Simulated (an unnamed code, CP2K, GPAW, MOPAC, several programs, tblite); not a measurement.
**K₂Sn₂O₃ (R-3m) from semi-empirical methods to plane-wave DFT**

A 7-atom cell of K₂Sn₂O₃ started from a crystallographic database, relaxed with r2SCAN in the unnamed code, was computed with several methods. The symmetry is R-3m (No. 166, trigonal); conventional cell a = 6.014 Å, c = 14.256 Å, 21.26 Å³ an atom. K has 6 O at 2.94 Å; K has 6 O at 3.01 Å; Sn has 3 O at 2.04 Å; O has 2 Sn at 2.04 Å and 4 K at 2.94–3.01 Å. (Simulation; spin polarisation is off.)

```cif
data_structure
_symmetry_space_group_name_H-M 'R-3m:H'
_symmetry_Int_Tables_number 166
_cell_length_a 6.0137
_cell_length_b 6.0137
_cell_length_c 14.2557
_cell_angle_alpha 90.000
_cell_angle_beta 90.000
_cell_angle_gamma 120.000
_cell_volume 446.48
loop_
_atom_site_label
_atom_site_type_symbol
_atom_site_symmetry_multiplicity
_atom_site_Wyckoff_symbol
_atom_site_fract_x
_atom_site_fract_y
_atom_site_fract_z
_atom_site_occupancy
K1 K 3 a 0.00000 0.00000 0.00000 1
K2 K 3 b 0.33333 0.66667 0.16667 1
Sn1 Sn 6 c 0.33333 0.66667 0.90834 1
O1 O 9 d 0.16667 0.33333 0.83333 1
```

Gaps and times are for a single point on this cell; volume and bulk modulus come from each method's own relaxation or energy curve at fixed shape, which is too stiff where a cell has free coordinates or axes. Times are rough, from shared hosts (Arm Neoverse V1), and each method has its own mesh and cell size. A double dagger marks a value from a curve with shape and coordinates held. GFN1-xTB (tblite): levels, charges or heat of formation failed a check of plausibility, so no values are given. PM6 (MOPAC), PM7 (MOPAC), GFN1-xTB (tblite), GFN2-xTB (tblite) treat a cluster of cells at its zone centre, which samples few k points: where these miss a band edge, the gap comes out too large for that reason alone. Gaps from k meshes are read at a limited set of points (mesh, symmetry points, PBE's band edges), so each method's own least gap may be somewhat smaller. xTB and the PM methods were fitted mostly to molecules, and can miss a solid's gap by electronvolts. Minimal bases can be far off for gaps. GLLB-SC's gap includes the derivative discontinuity. d marks a direct gap, i an indirect one (no mark: not told apart), a dash a value that wasn't computed or didn't pass its checks.

| method | kind | gap (eV) | own volume (Å³/atom) | bulk modulus (GPa) | atoms computed | processor time |
| --- | --- | --- | --- | --- | --- | --- |
| light PBE (260 eV, its own mesh) | light plane-wave | 1.09 d | – | – | 7 | 2 s |
| PM6 (MOPAC) | semi-empirical | 7.02 | – | – | 84 | – |
| PM7 (MOPAC) | semi-empirical | 8.06 | – | – | 84 | – |
| GFN1-xTB (tblite) | tight binding | – | – | – | 84 | – |
| GFN2-xTB (tblite) | tight binding | 1.82 | – | – | 84 | – |
| PBE | semilocal | 1.09 d | 22.43 | 53‡ | 7 | 14 s |
| PBE/SZV (CP2K) | small basis | 1.89 d | – | – | 7 | – |
| r2SCAN | semilocal | 1.35 d | 21.26 | 63‡ | 7 | 31 s |
| PBE/DZVP (CP2K) | small basis | 1.01 d | 22.83‡ | 48‡ | 7 | – |
| GLLB-SC (GPAW) | model potential | 2.33 | – | – | 7 | – |

Against r2SCAN (1.35 eV) the nearest gap at the points sampled is that of light PBE (260 eV, its own mesh) (-0.26 eV) and the farthest that of PM7 (MOPAC) (+6.71 eV). r2SCAN is only a yardstick of convenience: semilocal gaps usually lie below measured ones, which GLLB-SC and hybrids aim to mend.

Volumes against r2SCAN's: PBE +5.5 %.

Spin-orbit coupling is left out.
